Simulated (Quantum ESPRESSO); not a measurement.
# TiPbO3: zone-centre phonons under several settings

```xyz
5
Lattice="3.9690 0.0000 0.0000 0.0000 3.9690 0.0000 0.0000 0.0000 3.9690" Properties=species:S:1:pos:R:3 pbc="T T T"
Pb    0.0000    0.0000    0.0000
Ti    1.9845    1.9845    1.9845
O     0.0000    1.9845    1.9845
O     1.9845    1.9845    0.0000
O     1.9845    0.0000    1.9845
```

Measurements of this composition are mostly on another form, of space group No. 99.

All runs used Quantum ESPRESSO 7.5; no spin polarisation; cutoff 1143 eV; occupations smeared at first, fixed for the response.

```tsv
level	potentials	k mesh (s: shifted)	geometry	volume (Å³/atom)	pressure (GPa)	lowest optical mode without the field (cm⁻¹)	highest optical mode without the field (cm⁻¹)	sum of the Born charges (e)
LDA	PseudoDojo 0.4.1 SR LDA standard	6 × 6 × 6s	relaxed cell	11.71	0.0	129i	507	0.02
rev-vdW-DF2	PseudoDojo 0.4.1 SR PBE standard	4 × 4 × 4s	relaxed cell	12.27	0.0	118i	482	0.19
rev-vdW-DF2	PseudoDojo 0.4.1 SR PBE standard	4 × 4 × 4s	given cell, atoms relaxed	12.51	-3.3	148i	464	0.19
PBE+D3(BJ)	PseudoDojo 0.4.1 SR PBE standard	6 × 6 × 6s	relaxed cell	12.22	0.0	156i	481	0.02
rPW86PBE+rVV10	PseudoDojo 0.4.1 SR PBE standard	6 × 6 × 6s	relaxed cell	?	0.0	?	?	?
```

What stands in the row left open?

Volume 12.59 Å³/atom; lowest optical mode without the field 157i cm⁻¹; highest optical mode without the field 471 cm⁻¹; sum of the Born charges 0.01 e.

Values marked i are imaginary: the cell is unstable against those modes at that level, or the meshes are too thin.

Caveats: some modes are imaginary; the potentials were made for another functional, which shifts forces and pressure (some runs); the cell is more than 3 GPa from zero pressure, which shifts response properties (some runs); before the sum rule the acoustic modes lie tens of cm⁻¹ from zero, a sign that the density grid also shifts the optical modes (some runs).

For the row left open. Caveat: the potentials were made for another functional, which shifts forces and pressure; some modes are imaginary; before the sum rule the acoustic modes lie tens of cm⁻¹ from zero, a sign that the density grid also shifts the optical modes.

Run times: 5 timed runs behind this took 12 to 24 min of wall time each (median 14 min), on one thread of AMD EPYC 9R45 (Zen 5) or Arm Neoverse V2. For example: rev-vdW-DF2 phonon run (2 runs), 12 to 14 min each; LDA phonon run, 21 min. This isn't a like-for-like benchmark. The hosts were shared with other jobs, which can slow a run.
